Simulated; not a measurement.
TlPPbS₄: gradients before and after relaxing the atoms

Start: a measured structure from the Crystallography Open Database (COD), taken as it stands.

Space group Pnma (No. 62); a = 12.0976, b = 6.5816, c = 8.8093 Å.

```
site  Wyckoff  site symmetry       x       y       z
  Tl       4c            .m.  0.3972  0.7500  0.6279
   P       4c            .m.  0.3444  0.2500  0.8748
  Pb       4c            .m.  0.6327  0.2500  0.8950
 S13       4c            .m.  0.4489  0.2500  0.6937
 S17       4c            .m.  0.4309  0.2500  0.0748
 S21       8d              1  0.2446  0.0010  0.8644
```

One atom of each set is listed.

All values are calculated (DFT, PBE, plane waves and PAW, scalar-relativistic, 420 eV cutoff, Γ-centred 3×4×3 k-points, Fermi–Dirac smearing 0.02 eV), not measured.

The largest force at the start is 0.44 eV/Å. Relaxing the ions at fixed cell moves them by 0.034 Å at most (atom 13, S) and 0.021 Å rms.

| site | moved (Å) | first shell before | first shell after | V_zz before (10²¹ V/m²) | η before |
| --- | --- | --- | --- | --- | --- |
| Tl | 0.032 | 8 S at 3.24–3.40 Å | 8 S at 3.22–3.40 Å | 5.24 | 0.64 |
| P | 0.012 | 4 S at 2.04–2.05 Å | 4 S at 2.05–2.06 Å | 0.51 | 0.08 |
| Pb | 0.008 | 8 S at 2.84–3.39 Å | 8 S at 2.87–3.39 Å | 18.89 | 0.48 |
| S13 | 0.034 | 1 P at 2.04 Å | 1 P at 2.06 Å | 16.22 | 0.29 |
| S17 | 0.011 | 1 P at 2.05 Å | 1 P at 2.06 Å | 16.15 | 0.16 |
| S21 | 0.014 | 1 P at 2.04 Å | 1 P at 2.05 Å | 15.34 | 0.31 |

(1) How do the gradients change?

Results:

(1) 

| site | V_zz after | η after | change of V_zz |
| --- | --- | --- | --- |
| Tl | 5.64 | 0.52 | +0.40 |
| P | 0.46 | 0.02 | -0.05 |
| Pb | 18.11 | 0.45 | -0.78 |
| S13 | 16.96 | 0.29 | +0.74 |
| S17 | 16.62 | 0.16 | +0.47 |
| S21 | 15.79 | 0.31 | +0.45 |

The largest change of V_zz is on Pb, from 18.89 to 18.11. In per cent, |V_zz| changes by +7 on Tl, -10 on P, -4 on Pb, +3 to +5 on S (all sites that start above 0.5).

Spin–orbit coupling is left out, which by the program's warning shifts gradients at and beside heavy atoms such as Pb and Tl by some per cent, and by up to a factor of two.

Of two timed runs behind this (inputs of 28 atoms), the shorter took 2.6 min of wall time and the longer 7.2 min, on one thread of Arm Neoverse V2. Launch command: `dft run input.yaml --threads 1 --pin off --max-ram 3072MiB --backend cpu --events-out ev --progress --plain --runs-dir out`. The hosts were shared with other jobs. The program was a development build.
